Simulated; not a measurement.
# ZrO2: the cost of one run

Method: DFT PBE, scalar-relativistic, plane waves, PAW.

7 further runs of the same task are left out: 7 set aside as unsound or not needed.

## 1. The starting structure

It takes space group P4_2/nmc (No. 137, tetragonal). The conventional cell has a = 3.621 Å, b = 3.621 Å, c = 5.284 Å, α = 90.00°, β = 90.00°, γ = 90.00°. Zr (site symmetry -4m2) has 4 O at 2.08 Å as nearest neighbours. O (site symmetry 2mm) has 2 Zr at 2.08 Å as nearest neighbours.

As a file:

```cif
data_structure
_symmetry_space_group_name_H-M 'P4_2/nmc:1'
_symmetry_Int_Tables_number 137
_cell_length_a 3.6208
_cell_length_b 3.6208
_cell_length_c 5.2843
_cell_angle_alpha 90.000
_cell_angle_beta 90.000
_cell_angle_gamma 90.000
_cell_volume 69.28
loop_
_atom_site_label
_atom_site_type_symbol
_atom_site_symmetry_multiplicity
_atom_site_Wyckoff_symbol
_atom_site_fract_x
_atom_site_fract_y
_atom_site_fract_z
_atom_site_occupancy
Zr1 Zr 2 a 0.00000 0.00000 0.00000 1
O1 O 4 d 0.00000 0.50000 0.19252 1
```

This cell was relaxed beforehand with the same method: volume 11.55 Å³/atom, gap on the mesh 4.06 eV.

## 2. What is varied

The energy is mapped over two normal modes frozen in (zone-centre modes of the cell shown).

First coordinate, amplitude of mode 4 (73 cm⁻¹), largest displacement: 11 values from −0.623 Å. Second coordinate, amplitude of mode 12 (411 cm⁻¹), largest displacement: 11 values from −0.094 Å.

Nothing else is relaxed (the cell and all other modes fixed). Energies count from the relaxed high-symmetry cell. Points are written as (first, second).

The modes come from a phonon run on the reference cell, made beforehand.

The patterns, per unit of each coordinate (Å):

| atom | x1 | y1 | z1 | x2 | y2 | z2 |
| --- | --- | --- | --- | --- | --- | --- |
| Zr1 | -0.169 | 0.000 | 0.000 | 0.000 | 0.061 | 0.000 |
| Zr2 | -0.169 | 0.000 | 0.000 | 0.000 | -0.061 | 0.000 |
| O3 | 1.000 | 0.000 | 0.000 | 0.000 | 0.050 | 0.000 |
| O4 | -0.038 | 0.000 | 0.000 | 0.000 | 1.000 | 0.000 |
| O5 | 1.000 | 0.000 | 0.000 | 0.000 | -0.050 | 0.000 |
| O6 | -0.038 | 0.000 | 0.000 | 0.000 | -1.000 | 0.000 |

## 3. Grid point (−0.125 Å, −0.094 Å)

File input.yaml:

```yaml
crystal:
  lattice:
    - [3.6208126316, 0.0, 0.0]
    - [0.0, 3.6208126316, 0.0]
    - [0.0, 0.0, 5.28428118]
  atoms:
    - { symbol: Zr, position: [0.0058076479, -0.0015930937, 0.0] }
    - { symbol: Zr, position: [0.5058076479, 0.5015930937, 0.5] }
    - { symbol: O, position: [-0.0344121645, 0.4986939941, 0.1925174606] }
    - { symbol: O, position: [0.0012981533, 0.474038977, 0.6925174606] }
    - { symbol: O, position: [0.4655878355, 0.0013060059, 0.3074825394] }
    - { symbol: O, position: [0.5012981533, 0.025961023, 0.8074825394] }
basis:
  ecutwfc: 520.0
kpoints:
  mp_grid: { grid: [6, 6, 4] }
hamiltonian:
  xc: pbe
  pseudopotentials: { kind: paw, paw: { folder: soft_1 } }
scf:
  occupations: { method: gaussian, width: 0.05 }
output:
  forces: true
  stress: true
  eigenvalues: true
```

Launch:

```
dft run input.yaml --threads 2 --pin off --max-ram 4096MiB --backend cpu --events-out ev --progress --plain --runs-dir out
```

What time and memory should one allow on 2 threads of Arm Neoverse N1, shared host?

About 14 s, with a peak of 0.38 GiB.
